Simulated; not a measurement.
# Computed properties of LiTaO₃ (R3c)

What experiment reports for this phase, and the runs try to reproduce:
- lattice constant a: 5.1523 ± 0.0001 Å (a, hexagonal setting; 300 K; powder XRD, Rietveld; powder; sintered powder at room temperature; “Crystallographic and optical study of LiNb1 − xTaxO3”, 2017, pmc:5642313)
- lattice constant c: 13.7768 ± 0.0001 Å (c, hexagonal setting; 300 K; powder XRD, Rietveld; powder; sintered powder at room temperature; “Crystallographic and optical study of LiNb1 − xTaxO3”, 2017, pmc:5642313)

The calculated numbers come from a plane-wave code. No magnetic order; the structure comes from an open crystallographic database, the properties from the calculation.

The cell is LiTaO₃ (from a published structure); cell and atoms were relaxed with r2SCAN. It is trigonal, R3c (No. 161); a = 5.137 Å, c = 13.800 Å in the conventional setting, 10.51 Å³ an atom. Around Li lie 6 O at 2.04–2.28 Å; around Ta lie 6 O at 1.91–2.07 Å; around O lie 2 Ta at 1.91–2.07 Å and 2 Li at 2.04–2.28 Å.

```cif
data_structure
_symmetry_space_group_name_H-M 'R3c:H'
_symmetry_Int_Tables_number 161
_cell_length_a 5.1365
_cell_length_b 5.1365
_cell_length_c 13.8003
_cell_angle_alpha 90.000
_cell_angle_beta 90.000
_cell_angle_gamma 120.000
_cell_volume 315.32
loop_
_atom_site_label
_atom_site_type_symbol
_atom_site_symmetry_multiplicity
_atom_site_Wyckoff_symbol
_atom_site_fract_x
_atom_site_fract_y
_atom_site_fract_z
_atom_site_occupancy
Li1 Li 6 a 0.66667 0.33333 0.05000 1
Ta1 Ta 6 a 0.66667 0.33333 0.33304 1
O1 O 18 b 0.37015 0.98967 0.26418 1
```

Relaxed lattice by functional, symmetry kept:

| functional | k mesh | a (Å) | c (Å) | volume (Å³/atom) |
| --- | --- | --- | --- | --- |
| PBE | 6×6×6 | 5.192 | 13.922 | 10.83 |
| r2SCAN | 6×6×6 | 5.137 | 13.800 | 10.51 |

Measured at 293 K (Crystallography Open Database): 10.57 Å³ an atom, which includes thermal expansion and zero-point motion.

Band edges at fixed r2SCAN geometry:
```csv
level,k mesh,gap (eV),kind,edges,least direct gap (eV)
PBE+SOC,6×6×6,3.80,indirect,Γ–T (0.33) → Γ,3.82
r2SCAN,6×6×6,4.36,indirect,"(0.146, 0.146, 0.177) → Γ",4.38
HSE06,4×4×4,5.42,indirect,"(0.146, 0.146, 0.177) → Γ",5.45
PBE0,4×4×4,6.18,indirect,"(0.146, 0.146, 0.177) → Γ",6.21
```
Wave cutoffs: 420 eV, 500 eV (r2SCAN).
Points off the special ones are mesh points or PBE's searched band edges, reused at the other levels. PBE's own run along the path (3.92 eV) came before the search for the edges and missed one, so it isn't listed.

The HSE06 gap is indirect, 5.42 eV (k = (0.146, 0.146, 0.177) to Γ), below the direct gap of 5.45 eV at Γ.

Direct and least gap lie within 0.04 eV at some levels, so the kind of gap isn't settled.

Calculation and measurement side by side:
- Lattice constant a, measured 5.1523 Å: PBE 5.192 (+0.8 %), r2SCAN 5.137 (-0.3 %).
- Lattice constant c, measured 13.7768 Å: PBE 13.922 (+1.1 %), r2SCAN 13.800 (+0.2 %).
The calculated lattice is static; the measured one holds thermal expansion and zero-point motion. Reports marked as nanostructured, strained, doped, implanted or mixed samples, and transport gaps, were set aside.

Only the levels marked +SOC include spin-orbit coupling.

Coordinates of k points refer to the reciprocal vectors of the primitive cell of the runs.

The meshes of the hybrids are coarse, so their gaps aren't converged to the digits shown.

Run times: 7 timed runs behind this (inputs of 10 atoms) took 16 s to 2.6 min of wall time each (median 80 s), on 2 threads of AMD EPYC 7R13 (Zen 3), plus one NVIDIA H100 GPU for 3 of the runs. Among them: PBE band structure, 16 s on 2 threads; r2SCAN single point, 21 s on 2 threads; PBE relaxation, 78 s on 2 threads; PBE0 single point, 80 s on one NVIDIA H100 GPU, with 2 threads; r2SCAN relaxation, 85 s on 2 threads; HSE06 single point, 2.6 min on one NVIDIA H100 GPU, with 2 threads. This isn't a like-for-like benchmark. The hosts were shared, so the times are rough. The program was a development build.
